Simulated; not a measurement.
# CaF2 (Fluorite) (Fm-3m): notebook

One crystal, CaF2 (Fluorite), is run at these levels: RPBE, revPBE, BLYP, r2SCAN, HSEsol, r2SCAN0; tasks: band structure.

Program: an electronic-structure code. These are calculated values, not measurements. Logs are shortened: lines on timing, memory, paths and dates and some standing lists are left out, and cuts for length are marked.

**1. The structure**

It takes space group Fm-3m (No. 225, cubic). The conventional cell has a = 5.462 Å, b = 5.462 Å, c = 5.462 Å, α = 90.00°, β = 90.00°, γ = 90.00°. Ca (site symmetry m-3m) is surrounded by 8 F at 2.37 Å. F (site symmetry -43m) is surrounded by 4 Ca at 2.37 Å.

**2. Band structure, RPBE**

input.yaml reads:

```yaml
crystal:
  lattice:
    - [0.0, 2.731, 2.731]
    - [2.731, 0.0, 2.731]
    - [2.731, 2.731, 0.0]
  atoms:
    - { symbol: Ca, position: [0.0, 0.0, 0.0] }
    - { symbol: F, position: [0.75, 0.75, 0.75] }
    - { symbol: F, position: [0.25, 0.25, 0.25] }
hamiltonian:
  xc: rpbe
  pseudopotentials: { kind: paw }
kpoints:
  mp_grid: { grid: [8, 8, 8] }
  band_path:
    path:
      - [[0.0, 0.0, 0.0], [0.5, 0.0, 0.5], [0.5, 0.25, 0.75], [0.375, 0.375, 0.75], [0.0, 0.0, 0.0], [0.5, 0.5, 0.5], [0.625, 0.25, 0.625], [0.5, 0.25, 0.75], [0.5, 0.5, 0.5], [0.375, 0.375, 0.75]]
      - [[0.625, 0.25, 0.625], [0.5, 0.0, 0.5]]
    npoints: 14
scf:
  occupations: { method: fermi_dirac, width: 0.05 }
  n_extra_bands: 7
output:
  forces: true
  stress: true
  eigenvalues: true
  fatbands: true
  write_density: true
  write_potential: true
  elf: true
  volumetric_format: npy
```

Potentials or basis: built-in PAW.

Run with:

```sh
$ dft run input.yaml --threads 2 --pin off --max-ram 5632MiB --backend cpu --events-out ev --progress --plain --runs-dir out
```

The program printed:

```text
Warning: RAYON_NUM_THREADS=2 ignored (pool sized by the plan → 2); use --threads N
scf.n_extra_bands = 7 over 12 filled bands (N_el = 24.0): the run solves 19 bands
Engine: dft, aarch64-unknown-linux-gnu
Pseudopotentials: kind: paw
Pseudopotential: Ca, paw, valence charge 10, recommended cutoff 420 eV (normal), Ca.paw
Pseudopotential: F, paw, valence charge 7, recommended cutoff 420 eV (normal), F.paw
Functional definition: RPBE
  parameter kappa = 0.804
  parameter beta = 0.06672455060314922
  exchange = rpbe_x(kappa = kappa, mu = beta*pi^2/3)
  correlation = pbe_c(beta = beta)
Crystal: 3 atoms, lattice volume = 40.738 Å³
Basis set: ecut = 420 eV, 821 PW (Γ), exchange–correlation on 54×54×54 points (8 copies of the dense FFT grid, shifted against one another)
Bands: 19, of which v1, the nominal top of the filled ones, is band 12 counted from 1 (11 counted from 0)
Symmetry: 48 space group operations
Space group: Fm-3m (ITA 225), of the structure as read, at distance tolerance 3.4e-5 Å
k-points: 29 of 512
Non-local potential: Ca, projectors of the file, l = 0: 3, l = 1: 2, l = 2: 2
Non-local potential: F, projectors of the file, l = 0: 2, l = 1: 2, l = 2: 1
PAW form: soft (Blöchl's): semilocal exchange-correlation on the pseudo side does not see the compensation charge
PAW frozen core: Ca, regenerated for the run's functional, and the local potential with it (the file was generated under x = pbe(κ = 0.804, μ = 0.2195149727645171), c = pbe(β = 0.06672455060314922))
PAW frozen core: F, regenerated for the run's functional, and the local potential with it (the file was generated under x = pbe(κ = 0.804, μ = 0.2195149727645171), c = pbe(β = 0.06672455060314922))
PAW one-centre angular grid: Ca, 110 points (default); XC on 64 Gauss nodes
PAW one-centre angular grid: F, 110 points (default); XC on 64 Gauss nodes
Initial density: superposition of atomic densities (neutral atoms: chi_scale 0, normalization atom), corrected by the library's trained network
Initial wavefunctions: pseudopotential atomic-orbital guess
Functional: x = rpbe, c = pbe(β = 0.06672455060314922)
SCF iter   1: F=—  HF=-3448.113594 eV  |F-HF|=—  |Δ(HF+E_count)|=         —  Δρ=6.65e-3  dr2=1.57e-2  ethr=1.77e-3  ⟨swp⟩=8.5  Hψ=3576  notcnv=0
preconditioner: auto → none  [insulator: Δε(μ)=7.714 eV  Ē_g=19.962 eV  σ=0.050 eV  W_gap=1.00  n_scr=14 (ndim 8)  ℏωp=27.3 eV  f_vac=0.118  D(μ)=0.00/eV (n_scr^D=0)  ε∞_Penn≈2.9]
SCF iter   2: F=—  HF=-3448.112718 eV  |F-HF|=—  |Δ(HF+E_count)|=   8.76e-4  Δρ=5.08e-3  dr2=4.81e-3  ethr=6.56e-5  ⟨swp⟩=2.0  Hψ=1228  notcnv=0  defer=36
SCF iter   3: F=—  HF=-3448.111304 eV  |F-HF|=—  |Δ(HF+E_count)|=   1.41e-3  Δρ=1.26e-3  dr2=2.51e-4  ethr=2.00e-5  ⟨swp⟩=2.0  Hψ=839  notcnv=0  defer=36
SCF iter   4: F=—  HF=-3448.111404 eV  |F-HF|=—  |Δ(HF+E_count)|=   1.00e-4  Δρ=3.50e-4  dr2=4.59e-5  ethr=1.05e-6  ⟨swp⟩=2.1  Hψ=743  notcnv=0  defer=36
SCF iter   5: F=—  HF=-3448.110984 eV  |F-HF|=—  |Δ(HF+E_count)|=   4.20e-4  Δρ=2.43e-5  dr2=1.28e-7  ethr=1.91e-7  ⟨swp⟩=2.9  Hψ=844  notcnv=0  defer=36
SCF iter   6: F=—  HF=-3448.110984 eV  |F-HF|=—  |Δ(HF+E_count)|=   1.48e-7  Δρ=1.71e-5  dr2=1.07e-7  ethr=4.17e-10  ⟨swp⟩=10.6  Hψ=3435  notcnv=0
SCF iter   7: F=-3448.110984 eV  HF=-3448.110984 eV  |F-HF|=1.91e-9  |Δ(HF+E_count)|=   1.20e-8  Δρ=2.88e-6  dr2=2.50e-9  ethr=4.17e-10  ⟨swp⟩=8.2  Hψ=3216  notcnv=0
SCF 1 converged in 7 iterations: F = -3448.110984 eV  dr2 = 2.50e-9
NSCF: frozen V_eff on 142 k-points
SCF converged after 7 iterations
Free energy (F): -3448.110984 eV
Harris-Foulkes:  -3448.110984 eV  (|F-HF|=1.91e-9)
Internal energy: -3448.110984 eV  (E = F + TS)
E sigma→0 (E₀):  -3448.110984 eV
Fermi energy:    7.418612 eV
--- Per-component energies (eV) ---
  E_band       = -182.923478
  E_kinetic    = 696.230166
  E_local      = -1789.550734  (includes V_loc(G=0)·N_el)
  E_nonlocal   = 207.095317
  E_hartree    = 639.150024
  E_xc         = -301.148472
  E_vxc        = -379.793899  (∫ρ·V_xc dr)
  E_paw        = -1266.404199  (= ΣΔE_a)
  E_vpaw       = -195.209575  (= ΣTr[D̂ρ^β])
  E_aug_tail   = 0.004136  (compensation charges beyond the density's cutoff)
  E_ewald      = -1633.390363
  E_core_change = -0.096860  (= ΣΔE_core)
  E_smearing   = -0.000000  (= −TS)
  E_closure    = -0.000000  (closes the sum)
  Σ components = -3448.110984   (vs F -3448.110984, Δ=0.00e0)
--- Forces (eV/Å), atoms counted from 1 ---
  atom   1  Ca    -0.00000000     0.00000000     0.00000000
  atom   2  F     -0.00000000     0.00000000    -0.00000000
  atom   3  F      0.00000000    -0.00000000     0.00000000
  max |Σ_I F_I| component: 2.31e-18 eV/Å
--- Stress (GPa, compression-positive) ---
        6.395277      -0.000000       0.000000
       -0.000000       6.395277       0.000000
        0.000000       0.000000       6.395277
  P = ⅓ Tr σ = 6.3953 GPa (63.953 kbar)
--- Band table (eV; the first three rows and the last of 29) ---
  k-point 0: bands = ["-32.6851", "-16.5073", "-15.7568", "-13.5592", "-13.5592", "-13.5592", "1.4534", "1.4534", "1.4534", "3.2768", "3.2768", "3.2768", "11.1671", "12.7694", "12.7694", "14.7563", "14.7563", "14.7563", "20.8148"]
  k-point 1: bands = ["-32.6805", "-16.5461", "-15.7952", "-13.5651", "-13.5651", "-13.4923", "1.5230", "1.5230", "1.5790", "3.1035", "3.2065", "3.2065", "11.5607", "12.8026", "12.8026", "14.6110", "14.7170", "14.7170", "20.1155"]
  k-point 2: bands = ["-32.6693", "-16.6114", "-15.9191", "-13.5792", "-13.5792", "-13.3243", "1.7051", "1.7051", "1.8764", "2.7375", "3.0276", "3.0276", "12.4400", "12.8810", "12.8810", "14.4022", "14.6216", "14.6216", "18.8395"]
  k-point 28: bands = ["-32.6428", "-16.4915", "-16.4915", "-13.6604", "-13.2329", "-13.2329", "1.3189", "1.4448", "2.5021", "2.5021", "3.2541", "3.4387", "12.1498", "13.3321", "13.5072", "13.5072", "14.4120", "18.2134", "19.4389"]
```

Wall time 2.5 s (2 threads of Arm Neoverse V2, shared host); peak memory 0.3 GiB.

What came out:

```
Free energy             : -3448.1110 eV
Pressure                : 6.4 GPa
Band gap on the k mesh  : 7.64 eV, indirect (least direct gap 7.89 eV)
Band gap along the path : 7.64 eV, indirect (least direct gap 7.89 eV)
```

Levels at the corners of the path, in eV from the valence-band top:
```
point  band 10  band 11  band 12  band 13  band 14  band 15
    Γ    -0.25    -0.25    -0.25     7.64     9.24     9.24
    X    -0.36    -0.36     0.00     8.31     9.57    10.12
    W    -1.03    -0.27    -0.09     8.62     9.80     9.98
    K    -0.63    -0.43    -0.10     8.56     9.76     9.86
    Γ    -0.25    -0.25    -0.25     7.64     9.24     9.24
    L    -1.21    -0.82    -0.82     9.46     9.46     9.80
    U    -0.63    -0.43    -0.10     8.56     9.76     9.86
    W    -1.03    -0.27    -0.09     8.62     9.80     9.98
    L    -1.21    -0.82    -0.82     9.46     9.46     9.80
    K    -0.63    -0.43    -0.10     8.56     9.76     9.86
    U    -0.63    -0.43    -0.10     8.56     9.76     9.86
    X    -0.36    -0.36     0.00     8.31     9.57    10.12
```

Caveat: the pressure holds a Pulay correction of +0.5 GPa for the finite cutoff; the PAW data sets come from PBE, with cores solved anew for the run's functional, which leaves a small shift of forces and pressure.

**3. Band structure, revPBE**

Edit input.yaml of step 2 so:

```diff
@@ -10,3 +10,3 @@
 hamiltonian:
-  xc: rpbe
+  xc: revpbe
   pseudopotentials: { kind: paw }
@@ -26,6 +26,2 @@
   eigenvalues: true
-  fatbands: true
-  write_density: true
-  write_potential: true
-  elf: true
-  volumetric_format: npy
+  fatbands: false
```

Potentials or basis: built-in PAW.

Run with:

```sh
$ dft run input.yaml --threads 2 --pin off --max-ram 5632MiB --backend cpu --events-out ev --progress --plain --runs-dir out
```

Run time: 1.8 s. Hardware: 2 threads of Arm Neoverse V2, shared host; peak memory 0.29 GiB.

The run converged. Its results:

```yaml
Free_energy: -3445.7683 eV
Pressure: 5.4 GPa
Band_gap_on_the_k_mesh: 7.59 eV, indirect (least direct gap 7.84 eV)
Band_gap_along_the_path: 7.59 eV, indirect (least direct gap 7.84 eV)
```

Levels at the corners of the path, in eV from the valence-band top:
| point | band 8 | band 9 | band 10 | band 11 | band 12 | band 13 | band 14 | band 15 | band 16 | band 17 |
| --- | --- | --- | --- | --- | --- | --- | --- | --- | --- | --- |
| Γ | -2.08 | -2.08 | -0.25 | -0.25 | -0.25 | 7.59 | 9.23 | 9.23 | 11.23 | 11.23 |
| X | -1.63 | -1.63 | -0.36 | -0.36 | 0.00 | 8.28 | 9.55 | 10.11 | 10.86 | 10.86 |
| W | -2.09 | -1.03 | -1.03 | -0.27 | -0.09 | 8.60 | 9.80 | 9.97 | 9.97 | 10.88 |
| K | -1.70 | -1.49 | -0.63 | -0.44 | -0.10 | 8.53 | 9.75 | 9.86 | 10.36 | 10.87 |
| Γ | -2.08 | -2.08 | -0.25 | -0.25 | -0.25 | 7.59 | 9.23 | 9.23 | 11.23 | 11.23 |
| L | -1.49 | -1.26 | -1.21 | -0.83 | -0.83 | 9.45 | 9.45 | 9.79 | 10.96 | 10.96 |
| U | -1.70 | -1.49 | -0.63 | -0.44 | -0.10 | 8.53 | 9.75 | 9.86 | 10.36 | 10.87 |
| W | -2.09 | -1.03 | -1.03 | -0.27 | -0.09 | 8.60 | 9.80 | 9.97 | 9.97 | 10.88 |
| L | -1.49 | -1.26 | -1.21 | -0.83 | -0.83 | 9.45 | 9.45 | 9.79 | 10.96 | 10.96 |
| K | -1.70 | -1.49 | -0.63 | -0.44 | -0.10 | 8.53 | 9.75 | 9.86 | 10.36 | 10.87 |
| U | -1.70 | -1.49 | -0.63 | -0.44 | -0.10 | 8.53 | 9.75 | 9.86 | 10.36 | 10.87 |
| X | -1.63 | -1.63 | -0.36 | -0.36 | 0.00 | 8.28 | 9.55 | 10.11 | 10.86 | 10.86 |

Caveat: the pressure holds a Pulay correction of +0.5 GPa for the finite cutoff; the PAW data sets come from PBE, with cores solved anew for the run's functional, which leaves a small shift of forces and pressure.

**4. Band structure, BLYP**

Edit input.yaml of step 3 so:

```diff
@@ -10,3 +10,3 @@
 hamiltonian:
-  xc: revpbe
+  xc: blyp
   pseudopotentials: { kind: paw }
```

Potentials or basis: built-in PAW.

Run with:

```sh
$ dft run input.yaml --threads 2 --pin off --max-ram 5632MiB --backend cpu --events-out ev --progress --plain --runs-dir out
```

The program printed:

```text
Warning: RAYON_NUM_THREADS=2 ignored (pool sized by the plan → 2); use --threads N
scf.n_extra_bands = 7 over 12 filled bands (N_el = 24.0): the run solves 19 bands
[... 4 set-up lines as earlier in the session ...]
Functional definition: BLYP
  parameter beta = 0.0042
  parameter a = 0.04918
  parameter b = 0.132
  parameter c = 0.2533
  parameter d = 0.349
  exchange = b88_x(beta = beta)
  correlation = lyp_c(a = a, b = b, c = c, d = d)
Crystal: 3 atoms, lattice volume = 40.738 Å³
Basis set: ecut = 420 eV, 821 PW (Γ), exchange–correlation on 54×54×54 points (8 copies of the dense FFT grid, shifted against one another)
Bands: 19, of which v1, the nominal top of the filled ones, is band 12 counted from 1 (11 counted from 0)
[... 2 set-up lines as earlier in the session ...]
k-points: 29 of 512
[... 9 set-up lines as earlier in the session ...]
Functional: x = b88, c = lyp
SCF iter   1: F=—  HF=-3450.901883 eV  |F-HF|=—  |Δ(HF+E_count)|=         —  Δρ=1.24e-2  dr2=2.92e-2  ethr=1.77e-3  ⟨swp⟩=8.0  Hψ=3509  notcnv=0
preconditioner: auto → none  [insulator: Δε(μ)=7.516 eV  Ē_g=19.810 eV  σ=0.050 eV  W_gap=1.00  n_scr=14 (ndim 8)  ℏωp=27.3 eV  f_vac=0.118  D(μ)=0.00/eV (n_scr^D=0)  ε∞_Penn≈2.9]
SCF iter   2: F=—  HF=-3450.898660 eV  |F-HF|=—  |Δ(HF+E_count)|=   3.22e-3  Δρ=6.72e-3  dr2=1.33e-2  ethr=1.22e-4  ⟨swp⟩=2.0  Hψ=1264  notcnv=0  defer=37
SCF iter   3: F=—  HF=-3450.894820 eV  |F-HF|=—  |Δ(HF+E_count)|=   3.84e-3  Δρ=1.38e-3  dr2=2.64e-4  ethr=5.56e-5  ⟨swp⟩=2.0  Hψ=854  notcnv=0  defer=37
SCF iter   4: F=—  HF=-3450.894779 eV  |F-HF|=—  |Δ(HF+E_count)|=   4.05e-5  Δρ=4.67e-4  dr2=6.65e-5  ethr=1.10e-6  ⟨swp⟩=2.0  Hψ=825  notcnv=0  defer=37
SCF iter   5: F=—  HF=-3450.895073 eV  |F-HF|=—  |Δ(HF+E_count)|=   2.94e-4  Δρ=7.30e-5  dr2=9.52e-7  ethr=2.77e-7  ⟨swp⟩=2.0  Hψ=775  notcnv=0  defer=37
SCF iter   6: F=—  HF=-3450.895073 eV  |F-HF|=—  |Δ(HF+E_count)|=   1.04e-7  Δρ=3.73e-5  dr2=5.46e-7  ethr=4.17e-10  ⟨swp⟩=7.8  Hψ=2525  notcnv=0
SCF iter   7: F=-3450.895073 eV  HF=-3450.895073 eV  |F-HF|=3.36e-9  |Δ(HF+E_count)|=   1.70e-7  Δρ=3.04e-6  dr2=3.71e-9  ethr=4.17e-10  ⟨swp⟩=3.5  Hψ=2037  notcnv=0
SCF 1 converged in 7 iterations: F = -3450.895073 eV  dr2 = 3.71e-9
NSCF: frozen V_eff on 142 k-points
SCF converged after 7 iterations
Free energy (F): -3450.895073 eV
Harris-Foulkes:  -3450.895073 eV  (|F-HF|=3.36e-9)
Internal energy: -3450.895073 eV  (E = F + TS)
E sigma→0 (E₀):  -3450.895073 eV
Fermi energy:    7.263934 eV
--- Per-component energies (eV) ---
  E_band       = -181.526971
  E_kinetic    = 693.413750
  E_local      = -1791.826871  (includes V_loc(G=0)·N_el)
  E_nonlocal   = 212.443863
  E_hartree    = 638.683863
  E_xc         = -296.427288
  E_vxc        = -374.428832  (∫ρ·V_xc dr)
  E_paw        = -1273.819660  (= ΣΔE_a)
  E_vpaw       = -198.499618  (= ΣTr[D̂ρ^β])
  E_aug_tail   = 0.004096  (compensation charges beyond the density's cutoff)
  E_ewald      = -1633.390363
  E_core_change = 0.023537  (= ΣΔE_core)
  E_smearing   = -0.000000  (= −TS)
  E_closure    = -0.000000  (closes the sum)
  Σ components = -3450.895073   (vs F -3450.895073, Δ=0.00e0)
--- Forces (eV/Å), atoms counted from 1 ---
  atom   1  Ca    -0.00000000     0.00000000     0.00000000
  atom   2  F     -0.00000000    -0.00000000     0.00000000
  atom   3  F      0.00000000    -0.00000000     0.00000000
  max |Σ_I F_I| component: 4.63e-18 eV/Å
--- Stress (GPa, compression-positive) ---
        4.037973      -0.000000       0.000000
        0.000000       4.037973      -0.000000
        0.000000       0.000000       4.037973
  P = ⅓ Tr σ = 4.0380 GPa (40.380 kbar)
--- Band table (eV; the first three rows and the last of 29) ---
  k-point 0: bands = ["-32.4512", "-16.3268", "-15.5550", "-13.4364", "-13.4364", "-13.4364", "1.4022", "1.4022", "1.4022", "3.2385", "3.2385", "3.2385", "10.8943", "12.6685", "12.6685", "14.7135", "14.7135", "14.7135", "20.4811"]
  k-point 1: bands = ["-32.4464", "-16.3685", "-15.5946", "-13.4425", "-13.4425", "-13.3659", "1.4723", "1.4723", "1.5289", "3.0604", "3.1672", "3.1672", "11.2910", "12.6999", "12.6999", "14.5670", "14.6745", "14.6745", "19.7888"]
  k-point 2: bands = ["-32.4347", "-16.4393", "-15.7230", "-13.4572", "-13.4572", "-13.1889", "1.6553", "1.6553", "1.8276", "2.6872", "2.9871", "2.9871", "12.1869", "12.7745", "12.7745", "14.3407", "14.5797", "14.5797", "18.5253"]
  k-point 28: bands = ["-32.4070", "-16.3193", "-16.3193", "-13.5421", "-13.0923", "-13.0923", "1.2572", "1.3826", "2.4596", "2.4596", "3.2165", "3.4018", "11.9755", "13.2345", "13.4453", "13.4453", "14.3762", "18.0269", "19.1876"]
```

Wall time 1.8 s (2 threads of Arm Neoverse V2, shared host); peak memory 0.29 GiB.

What came out:

| Property | Result |
| --- | --- |
| Free energy | -3450.8951 eV |
| Pressure | 4.0 GPa |
| Band gap on the k mesh | 7.40 eV, indirect (least direct gap 7.66 eV) |
| Band gap along the path | 7.40 eV, indirect (least direct gap 7.66 eV) |

Levels at the corners of the path, in eV from the valence-band top:
| point | band 8 | band 9 | band 10 | band 11 | band 12 | band 13 | band 14 | band 15 | band 16 | band 17 |
| --- | --- | --- | --- | --- | --- | --- | --- | --- | --- | --- |
| Γ | -2.09 | -2.09 | -0.25 | -0.25 | -0.25 | 7.40 | 9.18 | 9.18 | 11.22 | 11.22 |
| X | -1.63 | -1.63 | -0.36 | -0.36 | 0.00 | 8.16 | 9.54 | 10.07 | 10.86 | 10.86 |
| W | -2.11 | -1.03 | -1.03 | -0.28 | -0.09 | 8.48 | 9.74 | 9.95 | 9.95 | 10.88 |
| K | -1.71 | -1.49 | -0.64 | -0.44 | -0.10 | 8.42 | 9.73 | 9.81 | 10.35 | 10.87 |
| Γ | -2.09 | -2.09 | -0.25 | -0.25 | -0.25 | 7.40 | 9.18 | 9.18 | 11.22 | 11.22 |
| L | -1.50 | -1.27 | -1.22 | -0.83 | -0.83 | 9.38 | 9.38 | 9.77 | 10.86 | 10.95 |
| U | -1.71 | -1.49 | -0.64 | -0.44 | -0.10 | 8.42 | 9.73 | 9.81 | 10.35 | 10.87 |
| W | -2.11 | -1.03 | -1.03 | -0.28 | -0.09 | 8.48 | 9.74 | 9.95 | 9.95 | 10.88 |
| L | -1.50 | -1.27 | -1.22 | -0.83 | -0.83 | 9.38 | 9.38 | 9.77 | 10.86 | 10.95 |
| K | -1.71 | -1.49 | -0.64 | -0.44 | -0.10 | 8.42 | 9.73 | 9.81 | 10.35 | 10.87 |
| U | -1.71 | -1.49 | -0.64 | -0.44 | -0.10 | 8.42 | 9.73 | 9.81 | 10.35 | 10.87 |
| X | -1.63 | -1.63 | -0.36 | -0.36 | 0.00 | 8.16 | 9.54 | 10.07 | 10.86 | 10.86 |

Caveat: the pressure holds a Pulay correction of +0.7 GPa for the finite cutoff; the PAW data sets come from PBE, with cores solved anew for the run's functional, which leaves a small shift of forces and pressure.

(Part 1 of 2 ends here.)
